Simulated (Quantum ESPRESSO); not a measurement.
# HfS2 (P-3m1) in Quantum ESPRESSO: band structure with WC

Aim: the band structure of HfS2 with WC.

All numbers are computed with Quantum ESPRESSO 7.5; they aren't measurements. Logs are shortened: lines on timing, memory, paths and dates and some standing lists are left out, and cuts for length are marked.

**The experiment to reproduce.**

“Stress-Tuned Optical Transitions in Layered 1T-MX2 (M= Hf, Zr, Sn; X= S, Se) Crystals”, 2022, arxiv:2210.12074 quotes, for a bulk crystal of HfS2: band gap 1.96 eV (indirect).

The runs below are set against these values where they give the same quantity.

## Step 1: The structure

The structure is trigonal, space group P-3m1 (No. 164). The conventional cell has a = 3.640 Å, b = 3.640 Å, c = 6.056 Å, α = 90.00°, β = 90.00°, γ = 120.00°. Hf (site symmetry -3m) has 6 S at 2.54 Å as nearest neighbours. Around S (site symmetry 3m) lie 3 Hf at 2.54 Å.

The cell is a database's computed one.

## Step 2: Band structure, WC

The input, pw.in:

```
&CONTROL
  calculation = 'scf'
  prefix = 'pwscf'
  outdir = './tmp'
  pseudo_dir = './pseudo'
  tprnfor = .true.
  tstress = .true.
  disk_io = 'low'
/
&SYSTEM
  ibrav = 0
  A = 3.63966418
  nat = 3
  ntyp = 2
  ecutwfc = 58
  nbnd = 19
  input_dft = 'wc'
  occupations = 'smearing'
  smearing = 'fd'
  degauss = 0.00367493
/
&ELECTRONS
  conv_thr = 6d-10
  electron_maxstep = 120
  mixing_beta = 0.5
/
ATOMIC_SPECIES
Hf   178.4900 Hf.upf
S     32.0600 S.upf
CELL_PARAMETERS alat
   1.0000000000    0.0000000000    0.0000000000
  -0.5000000000    0.8660254038    0.0000000000
   0.0000000000    0.0000000000    1.6637695596
ATOMIC_POSITIONS alat
Hf     0.0000000000    0.0000000000    0.0000000000
S     -0.0000000001    0.5773502692    0.3927293938
S      0.5000000000    0.2886751346    1.2710401658
K_POINTS automatic
8 8 5 0 0 0
```

The input, bands.in:

```
&CONTROL
  calculation = 'bands'
  prefix = 'pwscf'
  outdir = './tmp'
  pseudo_dir = './pseudo'
  disk_io = 'low'
  verbosity = 'high'
/
&SYSTEM
  ibrav = 0
  A = 3.63966418
  nat = 3
  ntyp = 2
  ecutwfc = 58
  nbnd = 19
  input_dft = 'wc'
  occupations = 'smearing'
  smearing = 'fd'
  degauss = 0.00367493
/
&ELECTRONS
  conv_thr = 1d-08
  electron_maxstep = 120
  mixing_beta = 0.5
  diago_full_acc = .true.
/
ATOMIC_SPECIES
Hf   178.4900 Hf.upf
S     32.0600 S.upf
CELL_PARAMETERS alat
   1.0000000000    0.0000000000    0.0000000000
  -0.5000000000    0.8660254038    0.0000000000
   0.0000000000    0.0000000000    1.6637695596
ATOMIC_POSITIONS alat
Hf     0.0000000000    0.0000000000    0.0000000000
S     -0.0000000001    0.5773502692    0.3927293938
S      0.5000000000    0.2886751346    1.2710401658
K_POINTS crystal
60
 0.0000000000  0.0000000000  0.0000000000 1
 0.0625000000  0.0000000000  0.0000000000 1
 0.1250000000  0.0000000000  0.0000000000 1
 0.1875000000  0.0000000000  0.0000000000 1
 0.2500000000  0.0000000000  0.0000000000 1
 0.3125000000  0.0000000000  0.0000000000 1
 0.3750000000  0.0000000000  0.0000000000 1
 0.4375000000  0.0000000000  0.0000000000 1
 0.5000000000  0.0000000000  0.0000000000 1
 0.4583333333  0.0833333333  0.0000000000 1
 0.4166666667  0.1666666667  0.0000000000 1
 0.3750000000  0.2500000000  0.0000000000 1
 0.3333333333  0.3333333333  0.0000000000 1
 0.2962962963  0.2962962963  0.0000000000 1
 0.2592592593  0.2592592593  0.0000000000 1
 0.2222222222  0.2222222222  0.0000000000 1
 0.1851851852  0.1851851852  0.0000000000 1
 0.1481481481  0.1481481481  0.0000000000 1
 0.1111111111  0.1111111111  0.0000000000 1
 0.0740740741  0.0740740741  0.0000000000 1
 0.0370370370  0.0370370370  0.0000000000 1
 0.0000000000  0.0000000000  0.0000000000 1
 0.0000000000  0.0000000000  0.1250000000 1
 0.0000000000  0.0000000000  0.2500000000 1
 0.0000000000  0.0000000000  0.3750000000 1
 0.0000000000  0.0000000000  0.5000000000 1
 0.0625000000  0.0000000000  0.5000000000 1
 0.1250000000  0.0000000000  0.5000000000 1
 0.1875000000  0.0000000000  0.5000000000 1
 0.2500000000  0.0000000000  0.5000000000 1
 0.3125000000  0.0000000000  0.5000000000 1
 0.3750000000  0.0000000000  0.5000000000 1
 0.4375000000  0.0000000000  0.5000000000 1
 0.5000000000  0.0000000000  0.5000000000 1
 0.4666666667  0.0666666667  0.5000000000 1
 0.4333333333  0.1333333333  0.5000000000 1
 0.4000000000  0.2000000000  0.5000000000 1
 0.3666666667  0.2666666667  0.5000000000 1
 0.3333333333  0.3333333333  0.5000000000 1
 0.3030303030  0.3030303030  0.5000000000 1
 0.2727272727  0.2727272727  0.5000000000 1
 0.2424242424  0.2424242424  0.5000000000 1
 0.2121212121  0.2121212121  0.5000000000 1
 0.1818181818  0.1818181818  0.5000000000 1
 0.1515151515  0.1515151515  0.5000000000 1
 0.1212121212  0.1212121212  0.5000000000 1
 0.0909090909  0.0909090909  0.5000000000 1
 0.0606060606  0.0606060606  0.5000000000 1
 0.0303030303  0.0303030303  0.5000000000 1
 0.0000000000  0.0000000000  0.5000000000 1
 0.5000000000  0.0000000000  0.5000000000 1
 0.5000000000  0.0000000000  0.3750000000 1
 0.5000000000  0.0000000000  0.2500000000 1
 0.5000000000  0.0000000000  0.1250000000 1
 0.5000000000  0.0000000000  0.0000000000 1
 0.3333333333  0.3333333333  0.0000000000 1
 0.3333333333  0.3333333333  0.1250000000 1
 0.3333333333  0.3333333333  0.2500000000 1
 0.3333333333  0.3333333333  0.3750000000 1
 0.3333333333  0.3333333333  0.5000000000 1
```

Potentials or basis: PseudoDojo 0.4.1 SR PBE standard.

Run with:

```bash
$ OMP_NUM_THREADS=1 pw.x -in pw.in > pw.out
$ OMP_NUM_THREADS=1 pw.x -in bands.in > bands.out
```

pw.out:

```text
This program is part of the open-source Quantum ESPRESSO suite
     for quantum simulation of materials; please cite
         "P. Giannozzi et al., J. Phys.:Condens. Matter 21 395502 (2009);
         "P. Giannozzi et al., J. Phys.:Condens. Matter 29 465901 (2017);
         "P. Giannozzi et al., J. Chem. Phys. 152 154105 (2020);
     in publications or presentations arising from this work. More details at

     IMPORTANT: XC functional enforced from input :
     Exchange-correlation= WC
                           (   1   4  11   4   0   0   0)
     Any further DFT definition will be discarded
     Please, verify this is what you really want

     Message from routine setup:
     using ibrav=0 with symmetry is DISCOURAGED, use correct ibrav instead

     G-vector sticks info
     --------------------
     sticks:   dense  smooth     PW     G-vecs:    dense   smooth      PW
     Sum         757     757    211                27991    27991    4379

     Using Slab Decomposition

     bravais-lattice index     =            0
     lattice parameter (alat)  =       6.8780  a.u.
     unit-cell volume          =     468.8181 (a.u.)^3
     number of atoms/cell      =            3
     number of atomic types    =            2
     number of electrons       =        24.00
     number of Kohn-Sham states=           19
     kinetic-energy cutoff     =      58.0000  Ry
     charge density cutoff     =     232.0000  Ry
     scf convergence threshold =      6.0E-10
     mixing beta               =       0.5000
     number of iterations used =            8  plain     mixing
     Exchange-correlation= WC
                           (   1   4  11   4   0   0   0)

     celldm(1)=   6.877968  celldm(2)=   0.000000  celldm(3)=   0.000000
     celldm(4)=   0.000000  celldm(5)=   0.000000  celldm(6)=   0.000000

     crystal axes: (cart. coord. in units of alat)
               a(1) = (   1.000000   0.000000   0.000000 )
               a(2) = (  -0.500000   0.866025   0.000000 )
               a(3) = (   0.000000   0.000000   1.663770 )

     reciprocal axes: (cart. coord. in units 2 pi/alat)
               b(1) = (  1.000000  0.577350 -0.000000 )
               b(2) = (  0.000000  1.154701  0.000000 )
               b(3) = (  0.000000 -0.000000  0.601045 )

     PseudoPot. # 1 for Hf read from file:
     Hf.upf
     Pseudo is Norm-conserving + core correction, Zval = 12.0
     Generated using ONCVPSP code by D. R. Hamann
     Using radial grid of 1656 points,  8 beta functions with:
                l(1) =   0
                l(2) =   0
                l(3) =   1
                l(4) =   1
                l(5) =   2
                l(6) =   2
                l(7) =   3
                l(8) =   3

     PseudoPot. # 2 for S  read from file:
     S.upf
     Pseudo is Norm-conserving + core correction, Zval =  6.0
     Generated using ONCVPSP code by D. R. Hamann
     Using radial grid of 1146 points,  6 beta functions with:
                l(1) =   0
                l(2) =   0
                l(3) =   1
                l(4) =   1
                l(5) =   2
                l(6) =   2

     atomic species   valence    mass     pseudopotential
     Hf               12.00   178.49000     Hf( 1.00)
     S                 6.00    32.06000     S ( 1.00)

     12 Sym. Ops., with inversion, found

   Cartesian axes

     site n.     atom                  positions (alat units)
         1        Hf     tau(   1) = (   0.0000000   0.0000000   0.0000000  )
         2        S      tau(   2) = (  -0.0000000   0.5773503   0.3927294  )
         3        S      tau(   3) = (   0.5000000   0.2886751   1.2710402  )

     number of k points=    40  Fermi-Dirac smearing, width (Ry)=  0.0037
                       cart. coord. in units 2pi/alat
        k(    1) = (   0.0000000   0.0000000   0.0000000), wk =   0.0062500
        k(    2) = (   0.0000000   0.0000000   0.1202090), wk =   0.0125000
        k(    3) = (   0.0000000   0.0000000   0.2404179), wk =   0.0125000
        k(    4) = (   0.0000000   0.1443376   0.0000000), wk =   0.0375000
        k(    5) = (   0.0000000   0.1443376   0.1202090), wk =   0.0375000
        k(    6) = (   0.0000000   0.1443376   0.2404179), wk =   0.0375000
[... 32 lines left out ...]
        k(   39) = (  -0.1250000   0.5051815  -0.1202090), wk =   0.0750000
        k(   40) = (  -0.1250000   0.5051815  -0.2404179), wk =   0.0750000

     Dense  grid:    27991 G-vectors     FFT dimensions: (  36,  36,  60)

     Initial potential from superposition of free atoms

     starting charge      23.9981, renormalised to      24.0000
     Starting wfcs are   18 randomized atomic wfcs +    1 random wfcs

     Self-consistent Calculation

     iteration #  1     ecut=    58.00 Ry     beta= 0.50
     Davidson diagonalization with overlap
     ethr =  1.00E-02,  avg # of iterations =  4.8

     Threshold (ethr) on eigenvalues was too large:
     Diagonalizing with lowered threshold

     Davidson diagonalization with overlap
     ethr =  7.70E-04,  avg # of iterations =  1.3

     total energy              =    -157.08732219 Ry
     estimated scf accuracy    <       0.18473629 Ry

     iteration #  2     ecut=    58.00 Ry     beta= 0.50
     Davidson diagonalization with overlap
     ethr =  7.70E-04,  avg # of iterations =  2.0

     total energy              =    -157.11694481 Ry
     estimated scf accuracy    <       0.05298174 Ry

     iteration #  3     ecut=    58.00 Ry     beta= 0.50
     Davidson diagonalization with overlap
     ethr =  2.21E-04,  avg # of iterations =  2.6

     total energy              =    -157.13038912 Ry
     estimated scf accuracy    <       0.01290644 Ry
[... 33 lines left out ...]
     total energy              =    -157.13223704 Ry
     estimated scf accuracy    <       0.00000005 Ry

     iteration #  9     ecut=    58.00 Ry     beta= 0.50
     Davidson diagonalization with overlap
     ethr =  2.05E-10,  avg # of iterations =  2.0

     total energy              =    -157.13223705 Ry
     estimated scf accuracy    <          4.1E-09 Ry

     iteration # 10     ecut=    58.00 Ry     beta= 0.50
     Davidson diagonalization with overlap
     ethr =  1.70E-11,  avg # of iterations =  2.1

     End of self-consistent calculation

          k = 0.0000 0.0000 0.0000 (  3489 PWs)   bands (ev):

   -55.1820 -23.8834 -23.7754 -23.7754  -6.3595  -4.6842   2.0593   3.8819
     3.8819   6.5853   6.6222   6.6222   8.6158   8.6158   9.2931  11.9987
    12.2109  12.2109  12.4110

          k = 0.0000 0.0000 0.1202 (  3508 PWs)   bands (ev):

   -55.1820 -23.8834 -23.7754 -23.7754  -6.3094  -4.7765   2.3104   3.8907
     3.8907   6.0550   6.5907   6.5907   8.6053   8.6053   9.4237  12.3162
    12.3162  12.4117  12.6162

          k = 0.0000 0.0000 0.2404 (  3532 PWs)   bands (ev):

   -55.1820 -23.8835 -23.7754 -23.7754  -6.2157  -4.9358   2.8453   3.9053
     3.9053   5.1874   6.5405   6.5405   8.5882   8.5882   9.5291  12.4989
    12.4989  12.6962  13.6217
[... 43 lines left out ...]
          k = 0.0000 0.4330 0.1202 (  3498 PWs)   bands (ev):

   -55.1765 -23.9420 -23.8504 -23.8131  -5.2674  -4.7323   2.1742   3.2867
     4.1489   4.1659   5.5266   5.8007   7.9352  10.4135  10.6699  12.4822
    12.6318  13.4289  13.5295

          k = 0.0000 0.4330 0.2404 (  3489 PWs)   bands (ev):

   -55.1765 -23.9420 -23.8504 -23.8131  -5.2416  -4.7595   2.1323   3.1381
     4.1321   4.4267   5.5774   5.8731   7.8654  10.4439  10.6281  12.4917
    12.5372  13.0707  13.3390

          k = 0.0000-0.5774 0.0000 (  3498 PWs)   bands (ev):

   -55.1756 -23.9699 -23.8447 -23.8195  -5.1097  -4.6707   1.8149   3.7838
     4.1960   4.2347   4.8861   5.4152   7.9122  10.6618  10.6654  12.9337
    13.1107  13.1967  14.5780

          k = 0.0000-0.5774 0.1202 (  3494 PWs)   bands (ev):

   -55.1756 -23.9699 -23.8447 -23.8195  -5.1316  -4.6415   1.7850   3.5559
     4.1559   4.3004   5.2074   5.4793   7.8785  10.6617  10.6723  12.5398
    12.9407  13.5345  14.1042

          k = 0.0000-0.5774 0.2404 (  3492 PWs)   bands (ev):

   -55.1756 -23.9699 -23.8448 -23.8195  -5.1625  -4.5987   1.7333   3.3408
     4.0975   4.3479   5.5772   5.6679   7.7877  10.6550  10.6977  12.3641
    12.7058  13.1390  14.1118

          k = 0.1250 0.2165 0.0000 (  3499 PWs)   bands (ev):

   -55.1794 -23.8683 -23.8503 -23.7961  -5.8522  -4.7622   2.6713   3.4585
     4.0136   4.6040   5.5094   6.4858   8.8641   9.1808  10.1636  11.7724
    12.0984  14.0195  14.7967

          k = 0.1250 0.2165 0.1202 (  3501 PWs)   bands (ev):

   -55.1794 -23.8683 -23.8503 -23.7961  -5.8065  -4.8278   2.7724   3.4532
     4.0030   4.6485   5.4985   6.3165   8.9042   9.1113  10.3024  11.8384
    11.8962  14.2682  14.7735

          k = 0.1250 0.2165 0.2404 (  3509 PWs)   bands (ev):
[... 101 lines left out ...]
          k = 0.0000 0.4330-0.1202 (  3498 PWs)   bands (ev):

   -55.1765 -23.9420 -23.8504 -23.8131  -5.1757  -4.8469   2.3120   3.4317
     4.2190   4.2230   5.1915   5.4295   8.0006  10.4453  10.5940  12.7890
    12.8402  13.5673  14.4830

          k = 0.0000 0.4330-0.2404 (  3489 PWs)   bands (ev):

   -55.1765 -23.9420 -23.8504 -23.8131  -5.1824  -4.8329   2.2148   3.2001
     4.1617   4.5092   5.4700   5.5201   7.9193  10.4637  10.5815  12.6084
    12.7173  13.1713  13.8556

          k =-0.1250 0.3608-0.1202 (  3492 PWs)   bands (ev):

   -55.1772 -23.9118 -23.8548 -23.8188  -5.2943  -4.8812   2.8836   3.1907
     3.8820   4.3654   4.9407   5.7188   8.7214   9.6222  10.7414  11.9107
    12.9552  14.2970  14.9543

          k =-0.1250 0.3608-0.2404 (  3491 PWs)   bands (ev):

   -55.1772 -23.9117 -23.8549 -23.8188  -5.2308  -4.9485   2.7469   3.0508
     4.1280   4.5196   4.9674   5.7370   8.6463   9.6271  10.7291  11.9573
    12.4631  14.4316  14.5227

          k =-0.1250 0.5052-0.1202 (  3492 PWs)   bands (ev):

   -55.1756 -23.9543 -23.8450 -23.8353  -5.0389  -4.7501   2.1033   3.3997
     4.1891   4.3838   4.8070   5.1643   8.5103  10.2893  10.6444  12.2832
    13.1899  14.0088  14.4777

          k =-0.1250 0.5052-0.2404 (  3494 PWs)   bands (ev):

   -55.1756 -23.9543 -23.8451 -23.8353  -5.0734  -4.7071   2.0486   3.2129
     4.1427   4.4480   4.9528   5.4681   8.3787  10.2860  10.6608  12.2370
    13.1475  13.7727  13.9237

     the Fermi energy is     7.2189 ev

!    total energy              =    -157.13223705 Ry
     estimated scf accuracy    <          3.3E-11 Ry
     smearing contrib. (-TS)   =      -0.00000006 Ry
     internal energy E=F+TS    =    -157.13223698 Ry

     The total energy is F=E-TS. E is the sum of the following terms:
     one-electron contribution =     -59.96642054 Ry
     hartree contribution      =      36.97089888 Ry
     xc contribution           =     -41.01997482 Ry
     ewald contribution        =     -93.11674049 Ry

     convergence has been achieved in  10 iterations

     Forces acting on atoms (cartesian axes, Ry/au):

     atom    1 type  1   force =     0.00000000   -0.00000000    0.00000000
     atom    2 type  2   force =    -0.00000000   -0.00000000    0.00149623
     atom    3 type  2   force =     0.00000000    0.00000000   -0.00149623

     Total force =     0.002116     Total SCF correction =     0.000008

     Computing stress (Cartesian axis) and pressure

          total   stress  (Ry/bohr**3)                   (kbar)     P=       -9.72
  -0.00010064   0.00000000   0.00000000          -14.80        0.00        0.00
   0.00000000  -0.00010064   0.00000000            0.00      -14.80        0.00
  -0.00000000  -0.00000000   0.00000314           -0.00       -0.00        0.46

=------------------------------------------------------------------------------=
   JOB DONE.
=------------------------------------------------------------------------------=
```

Run time: 47 s. Hardware: 1 thread of Intel Xeon 6985P-C at 2.30GHz (Granite Rapids), shared host; peak memory 0.12 GiB.

What came out:

| Property | Result |
| --- | --- |
| Free energy | -2137.8930 eV |
| Pressure | -1.0 GPa |
| Largest force | 0.038 eV/Å |
| Band gap on the k mesh | 1.14 eV, indirect (least direct gap 1.85 eV) |
| Band gap along the path | 1.11 eV, indirect (least direct gap 1.92 eV) |

Forces in eV/Å, atoms in the order of the input:
```
Hf   0.000  0.000  0.000
S    0.000  0.000  0.038
S    0.000  0.000 -0.038
```

Levels at the corners of the path, in eV from the valence-band top:
```csv
point,band 9,band 10,band 11,band 12,band 13,band 14,band 15,band 16
Γ,-2.77,-0.07,-0.03,-0.03,1.96,1.96,2.64,5.35
M,-2.46,-2.42,-1.77,-1.24,1.26,4.01,4.01,6.28
K,-3.49,-2.05,-2.05,-1.63,2.55,3.70,3.70,5.67
Γ,-2.77,-0.07,-0.03,-0.03,1.96,1.96,2.64,5.35
A,-2.74,-1.64,-0.12,-0.12,1.93,1.93,2.89,5.88
L,-2.56,-2.30,-1.06,-0.91,1.11,4.00,4.05,5.72
H,-3.63,-2.05,-1.77,-1.77,2.72,3.40,3.40,6.19
A,-2.74,-1.64,-0.12,-0.12,1.93,1.93,2.89,5.88
L,-2.56,-2.30,-1.06,-0.91,1.11,4.00,4.05,5.72
M,-2.46,-2.42,-1.77,-1.24,1.26,4.01,4.01,6.28
K,-3.49,-2.05,-2.05,-1.63,2.55,3.70,3.70,5.67
H,-3.63,-2.05,-1.77,-1.77,2.72,3.40,3.40,6.19
```

Caveat: the potentials were made for another functional, which shifts forces and pressure; some levels on the path didn't converge; spin-orbit coupling is left out, which moves the levels of the heavy elements; this functional lacks dispersion, which binds the layers, so the pressure and a relaxed spacing across them are unreliable.

## Step 3: How close it comes

Step 2. Against the measured gap of HfS2, 1.96 eV (indirect; quoted in “Stress-Tuned Optical Transitions in Layered 1T-MX2 (M= Hf, Zr, Sn; X= S, Se) Crystals”, 2022, arxiv:2210.12074), the calculated 1.11 eV is off by -0.85 eV. Spin-orbit coupling on Hf is left out. The value is that of WC, without temperature or zero-point motion. Semilocal functionals fall short of measured gaps as a rule. The cell is a database's relaxed one, not the measured one, which moves gaps too.
